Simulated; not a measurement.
SbSI (started from an entry of an open crystallographic database) at its r2SCAN+rVV10 geometry, run at 2 levels of theory. Calculated for a static, non-magnetic cell.

The LDA input:
```yaml
crystal:
  lattice:
    - [8.6250299914, 0.0, 0.0]
    - [0.0, 4.086859365, 0.0]
    - [0.0, 0.0, 10.2354538211]
  atoms:
    - { symbol: Sb, position: [0.1176127365, 0.25, 0.8762471872] }
    - { symbol: Sb, position: [0.8823872635, 0.75, 0.1237528128] }
    - { symbol: Sb, position: [0.6176127365, 0.25, 0.6237528128] }
    - { symbol: Sb, position: [0.3823872635, 0.75, 0.3762471872] }
    - { symbol: S, position: [0.8458066215, 0.25, 0.9548882095] }
    - { symbol: S, position: [0.1541933785, 0.75, 0.0451117905] }
    - { symbol: S, position: [0.3458066215, 0.25, 0.5451117905] }
    - { symbol: S, position: [0.6541933785, 0.75, 0.4548882095] }
    - { symbol: I, position: [0.5090795145, 0.25, 0.1732772804] }
    - { symbol: I, position: [0.4909204855, 0.75, 0.8267227196] }
    - { symbol: I, position: [0.0090795145, 0.25, 0.3267227196] }
    - { symbol: I, position: [0.9909204855, 0.75, 0.6732772804] }
kpoints:
  mp_grid: { grid: [4, 6, 4] }
  band_path:
    path:
      - [0.0, 0.0, 0.0]
      - [0.5, 0.0, 0.0]
      - [0.5, 0.5, 0.0]
      - [0.0, 0.5, 0.0]
      - [0.0, 0.0, 0.5]
      - [0.5, 0.0, 0.5]
      - [0.5, 0.5, 0.5]
      - [0.0, 0.5, 0.5]
      - [0.5, 0.15, 0.0]
      - [0.4, 0.0, 0.5]
      - [0.35, 0.0, 0.5]
    npoints: 1
hamiltonian:
  xc: lda
scf:
  occupations: { method: fixed }
  n_extra_bands: 7
output:
  forces: true
  stress: true
  eigenvalues: true
```

Main results, then, where recorded, the levels near the gap in eV from the Fermi energy (columns number the bands from 0), one row a point of the path (Γ, X, S, Y, Z, U, R, T, X–S (0.30), Z–U (0.80), Z–U (0.70)):
```
Crystal: 12 atoms, lattice volume = 360.792 Å³
Symmetry: 8 space group operations
Space group: Pnma (ITA 62)
```
```
Basis set: ecut = 420 eV, 7067 PW (Γ)
k-points: 36 of 96
SCF 1 converged in 7 iterations: F = -58248.684317 eV  dr2 = 3.31e-8
Free energy (F): -58248.684317 eV
Fermi energy:    6.315451 eV
--- Forces (eV/Å), atoms counted from 1 ---
  atom   1  Sb    -0.02998      0.00000      0.04025
  atom   2  Sb      0.02998      0.00000    -0.04025
  atom   3  Sb    -0.02998      0.00000    -0.04025
  atom   4  Sb      0.02998      0.00000      0.04025
  atom   5  S     -0.01035      0.00000      0.08914
  atom   6  S       0.01035      0.00000    -0.08914
  atom   7  S     -0.01035      0.00000    -0.08914
  atom   8  S       0.01035      0.00000      0.08914
  atom   9  I       0.03546      0.00000      0.06117
  atom  10  I     -0.03546      0.00000    -0.06117
  atom  11  I       0.03546      0.00000    -0.06117
  atom  12  I     -0.03546      0.00000      0.06117
--- Stress (GPa, compression-positive) ---
       -1.677155       0.000000       0.000000
        0.000000      -2.209302       0.000000
        0.000000       0.000000      -2.032761
  P = ⅓ Tr σ = -1.9731 GPa (-19.731 kbar)
```
```tsv
band_73	band_74	band_75	band_76	band_77	band_78
-0.550	-0.447	-0.224	1.877	1.920	2.246
-0.444	-0.102	-0.102	2.097	2.097	2.180
-0.717	-0.717	-0.717	2.899	2.899	2.899
-0.872	-0.628	-0.628	2.385	2.385	3.242
-0.318	-0.076	-0.076	1.649	1.649	2.218
-0.179	-0.128	-0.128	1.516	1.516	2.341
-0.479	-0.479	-0.479	2.497	2.497	2.497
-0.650	-0.074	-0.074	2.259	2.259	2.393
-0.362	0.015	0.015	1.834	1.834	2.267
-0.195	-0.120	-0.120	1.514	1.514	2.342
-0.211	-0.113	-0.113	1.515	1.515	2.343
```

With LDA the valence top lies at X–S (0.30 of the way from X) and the conduction bottom at Z–U (0.80 of the way from Z), 1.50 eV higher; the smallest vertical gap, at Z–U (0.70 of the way from Z), is 1.63 eV.

HSE06. Against the first input these blocks differ (the band path and keys that only write files left aside):
```yaml
kpoints:
  mp_grid: { grid: [2, 4, 2] }
hamiltonian:
  xc: hse06
```

```
Basis set: ecut = 420 eV, 7067 PW (Γ)
k-points: 12 of 16
SCF 1 stopped early in 4 iterations: F = -59601.509430 eV  dr2 = 1.08e-4
Exchange kernel: α = 0.2500, screened, ω = 0.2079 Å⁻¹, Wigner–Seitz truncation, v(0) = 1040.8597 eV·Å³, q-mesh 2×4×2
SCF 2 stopped early in 8 iterations: F = -59638.916153 eV  dr2 = 7.29e-6
hybrid outer 1: dexx = +4.349e-2 eV, tail = 2.68e-4 eV
SCF 3 converged in 7 iterations: F = -59638.913976 eV  dr2 = 3.03e-9
hybrid outer 2: dexx = +9.588e-6 eV, tail = 1.03e-7 eV, Δε = 3.75e-3 eV, ΔF = 4.61e-3 eV/Å
SCF 4 converged in 2 iterations: F = -59638.913975 eV  dr2 = 1.90e-9
hybrid outer 3: dexx = +5.000e-9 eV, tail = 3.92e-9 eV, Δε = 3.18e-5 eV, ΔF = 2.50e-4 eV/Å
Free energy (F): -59638.913975 eV
Fermi energy:    6.075472 eV
--- Forces (eV/Å), atoms counted from 1 ---
  atom   1  Sb    -0.17740      0.00000      0.07328
  atom   2  Sb      0.17740      0.00000    -0.07328
  atom   3  Sb    -0.17740      0.00000    -0.07328
  atom   4  Sb      0.17740      0.00000      0.07328
  atom   5  S       0.18942      0.00000      0.06881
  atom   6  S     -0.18942      0.00000    -0.06881
  atom   7  S       0.18942      0.00000    -0.06881
  atom   8  S     -0.18942      0.00000      0.06881
  atom   9  I     -0.01007      0.00000      0.14161
  atom  10  I       0.01007      0.00000    -0.14161
  atom  11  I     -0.01007      0.00000    -0.14161
  atom  12  I       0.01007      0.00000      0.14161
--- Stress (GPa, compression-positive) ---
        0.191470       0.000000       0.000000
        0.000000      -0.034918       0.000000
        0.000000       0.000000       0.194183
  P = ⅓ Tr σ = 0.1169 GPa (1.169 kbar)
```
```tsv
band_73	band_74	band_75	band_76	band_77	band_78
-0.519	-0.468	-0.203	2.639	2.699	3.001
-0.565	-0.127	-0.127	2.907	2.907	3.006
-0.811	-0.811	-0.811	3.787	3.787	3.787
-0.978	-0.621	-0.621	3.179	3.179	4.207
-0.247	-0.089	-0.089	2.454	2.454	3.036
-0.190	-0.082	-0.082	2.333	2.333	3.109
-0.509	-0.509	-0.509	3.327	3.327	3.327
-0.765	-0.033	-0.033	3.041	3.041	3.274
-0.381	0.052	0.052	2.641	2.641	3.066
-0.196	-0.086	-0.086	2.331	2.331	3.109
-0.201	-0.089	-0.089	2.333	2.333	3.109
```

With HSE06 the valence top lies at X–S (0.30 of the way from X) and the conduction bottom at Z–U (0.80 of the way from Z), 2.28 eV higher; the smallest vertical gap, at U, is 2.42 eV. The mean stress, +0.1 GPa, is small, and the program warns that its thresholds are loose for a hybrid's stress.

The hybrids run on coarser meshes, which limits their stresses and small splittings of levels.

Totals of different functionals can't be compared.

Spin-orbit coupling is left out, which matters wherever the heavy atoms make up the band edges.

The meshes of the hybrids are coarse, so their gaps aren't converged to the digits shown.

Time and hardware: 5 timed runs behind this (inputs of 12 atoms) needed 20 s to 6.4 min of wall time each (median 79 s), on 4 threads of Arm Neoverse V2. Among them: LDA single point, 20 s; r2SCAN+rVV10 relaxation, 3.2 min; HSE06 single point, 6.4 min. Launch command: `dft run input.yaml --threads 4 --pin off --max-ram 7372MiB --backend cpu --events-out ev --progress --plain --runs-dir out`. Each time covers all that its run computed. The hosts were shared with other jobs. The program was a development build.
